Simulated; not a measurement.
Level of theory: DFT PBE+D3(BJ), scalar-relativistic, plane waves, PAW. All cells share a 420 eV cutoff and Γ-centred k meshes spaced at most about 0.3 Å⁻¹ (about 0.25 or finer for metals, 2π included). No spin polarisation.

These are static total energies at zero pressure.

Compare these two cells of SiSe2, each relaxed at this level.

A.

```cif
data_structure
_symmetry_space_group_name_H-M 'P6_3/mmc'
_symmetry_Int_Tables_number 194
_cell_length_a 3.4587
_cell_length_b 3.4587
_cell_length_c 11.4749
_cell_angle_alpha 90.000
_cell_angle_beta 90.000
_cell_angle_gamma 120.000
_cell_volume 118.88
loop_
_atom_site_label
_atom_site_type_symbol
_atom_site_symmetry_multiplicity
_atom_site_Wyckoff_symbol
_atom_site_fract_x
_atom_site_fract_y
_atom_site_fract_z
_atom_site_occupancy
Si1 Si 2 c 0.66667 0.33333 0.75000 1
Se1 Se 4 f 0.33333 0.66667 0.61270 1
```

B.

```cif
data_structure
_symmetry_space_group_name_H-M 'P4_2/nmc:1'
_symmetry_Int_Tables_number 137
_cell_length_a 3.5593
_cell_length_b 3.5593
_cell_length_c 11.3588
_cell_angle_alpha 90.000
_cell_angle_beta 90.000
_cell_angle_gamma 90.000
_cell_volume 143.90
loop_
_atom_site_label
_atom_site_type_symbol
_atom_site_symmetry_multiplicity
_atom_site_Wyckoff_symbol
_atom_site_fract_x
_atom_site_fract_y
_atom_site_fract_z
_atom_site_occupancy
Si1 Si 2 b 0.50000 0.50000 0.00000 1
Se1 Se 4 d 0.00000 0.50000 0.87037 1
```

Question: Which is lower in energy, and by how much?

Answer: B is lower, by 0.36 eV/atom. A has the 2H molybdenite type, space group P6_3/mmc (No. 194), 19.8 Å³/atom and no gap on its mesh; B has space group P4_2/nmc (No. 137), 24.0 Å³/atom and a gap of 0.95 eV. Counting Se atoms around Si (those within 1.25 times the shortest such distance or 1.15 times the sum of covalent radii), A has Si 6 and B has Si 4. Both come from invented guesses. Shaken at random and relaxed again, B came back. The lowest form computed isn't among them: it has space group Ibam (No. 72), 27.1 Å³/atom, is reached from a Materials Project cell and lies 30 meV/atom below the best shown.

Kohn–Sham gaps at this level usually fall short of measured ones. The zero gap of P6_3/mmc may come from the functional, which often closes small gaps. Cells without such a test can be saddle points. Some candidate types were left out of the draw beforehand, so a known form may be missing.
